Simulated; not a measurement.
# Ge on a Si site in SiO2, calculated

Computed with a plane-wave PAW code (scalar-relativistic, PAW set soft_2): PBE, no spin polarisation, 420 eV cutoff, k-mesh 2×2×2.

The relaxed host crystal (Kohn–Sham gap 5.74 eV):

```
CELL_PARAMETERS angstrom
-2.51315 2.51315 3.68587
2.51315 -2.51315 3.68587
2.51315 2.51315 -3.68587
ATOMIC_POSITIONS crystal
Si 0.00000 0.00000 0.00000
Si 0.75000 0.25000 0.50000
O 0.37500 0.21748 0.34248
O 0.96748 0.62500 0.84248
O 0.78252 0.12500 0.15752
O 0.87500 0.03252 0.65752
```

Supercell of 48 atoms, rows of the matrix [[-2,0,-2],[0,-2,-2],[0,0,2]] times the cell vectors; Ge on a Si site at (0.000, 0.000, 0.000) in fractions of the cell above. Atoms are relaxed at the host's cell.

Distances from the Ge atom (Å), by shell of the perfect crystal:

| shell | perfect crystal | relaxed, charge 0 |
| --- | --- | --- |
| 4 O | 1.63 | 1.75 |
| 4 Si | 3.12 | 3.14 |

| charge | gap of the cell on the mesh (eV) | carriers |
| --- | --- | --- |
| 0 | 5.36 | none in the bands |

On this mesh the host's own supercell has a gap of 5.74 eV.

Formation energy of the neutral defect: 3.69 eV, taking atoms from and to the elements' standard states (no corrections for gases), so it belongs to those chemical potentials alone.

Caveats: semilocal functionals make gaps too small, which shifts levels too; small supercell, so energies and levels can be off by tenths of an eV; the atoms kept the symmetry of the start, so a distorted state could lie lower.

Cost: 4 of the runs behind this (inputs of 6 to 48 atoms) needed 4.8 to 75 s of wall time each, on 8 threads of Intel Xeon at 2.5 GHz (Skylake/Cascade Lake). For example: PBE single point (48 atoms), 9.2 s; PBE cell relaxation (6 atoms), 19 s; PBE relaxation (48 atoms), 75 s. The times give a sense of scale, and aren't a controlled comparison. The machines were shared with other jobs. The program was a development build.
